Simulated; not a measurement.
Crystal: NaNiO2.

```xyz
4
Lattice="1.4726 0.8502 5.1728 -1.4726 0.8502 5.1728 0.0000 -1.7004 5.1728" Properties=species:S:1:pos:R:3 pbc="T T T"
Ni    0.0000    0.0000    0.0000
Na    0.0000    0.0000    7.7593
O     0.0000    0.0000   11.3446
O     0.0000    0.0000    4.1740
```

Measurements of this composition are mostly on another form, of space group No. 12.

Base run:

| Property | Result |
| --- | --- |
| Program | unnamed code |
| Functional | PBEsol |
| Potentials or basis | all-electron LAPW, scalar-relativistic |
| Cutoff | 427 eV |
| Density cutoff | 1708 eV |
| Basis error allowed | 0.001 eV/atom |
| k mesh | 10 × 10 × 10 |
| Occupations | fermi-dirac, width 0.05 eV |
| Spin | collinear spin, ferromagnetic start |
| Starting moments | [1.0, 0.0, 0.0, 0.0] μB |

Its results: pressure -1.2 GPa; net moment 1.00 μB per cell; site moments Ni +0.76; Na +0.01; O +0.10 μB; largest force 0.317 eV/Å.

**Question.** The run is repeated on the same cell with these changes: functional from PBEsol to LDA; basis error allowed from 0.001 eV/atom to 0.002 eV/atom. What comes out?

**Answer.** Pressure -7.9 GPa; net moment 1.00 μB per cell; site moments Ni +0.72; Na +0.01; O +0.12 μB; largest force 0.529 eV/Å.

Caveats: a cell with one magnetic atom can't hold antiferromagnetic order, which such compounds often take.

Not every run made on this cell is shown here.

Wall times with 4 atoms in the input: LDA band structure, 37 s; PBEsol single point, 42 s. They ran on 4 threads of Arm Neoverse V2. Launch command: `dft run input.yaml --threads 4 --pin off --max-ram 12288MiB --backend cpu --events-out ev --progress --plain --runs-dir out`. Each time covers all that its run computed. The hosts were shared, and the program was a development build.
